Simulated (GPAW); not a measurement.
InTe:

```
Te In
1.0
     0.00000    3.08000    3.08000
     3.08000    0.00000    3.08000
     3.08000    3.08000    0.00000
Te In
1 1
Direct
  0.50000 0.50000 0.50000
  0.00000 0.00000 0.00000
```

```yaml
Program: GPAW 26.7.0
Task: relaxation of cell and atoms
Functional: BLYP
Dispersion: D4
Potentials_or_basis: PAW data sets generated in the run's folder for this functional
Cutoff: 600 eV
Basis: pw
k_mesh: 8 × 8 × 8
Occupations: fermi-dirac, width 0.05 eV
Spin: no spin polarisation
```

At the start: pressure 2.2 GPa; volume 29.22 Å³/atom.

How do energy, volume and symmetry change on relaxing?

Over 3 steps the energy falls by 9.4 meV/atom and the volume is 30.56 Å³/atom (+4.6 %); space group Fm-3m (No. 225, to 0.05 Å).

The path:
```csv
step,energy change (eV),largest force (eV/Å),pressure (GPa),volume (Å³)
1,0.0000,0.0000,2.20,58.44
2,-0.0063,0.0000,1.76,58.94
3,-0.0188,0.0000,0.10,61.11
```

Final structure:
```yaml
crystal:
  lattice:
    - [0.00000, 3.12634, 3.12634]
    - [3.12634, 0.00000, 3.12634]
    - [3.12634, 3.12634, 0.00000]
  atoms:
    - { symbol: Te, position: [0.50000, 0.50000, 0.50000] }
    - { symbol: In, position: [0.00000, 0.00000, 0.00000] }
```

Caveat: the real-space grid changes only in steps as the cell moves; pairwise dispersion overbinds metals, which lowers pressure and volume.

Run time: the BLYP+D4 cell relaxation behind this (2 atoms in its input) took 81 s of wall time on one thread of Arm Neoverse V1. The host was shared with other jobs, which can slow a run.
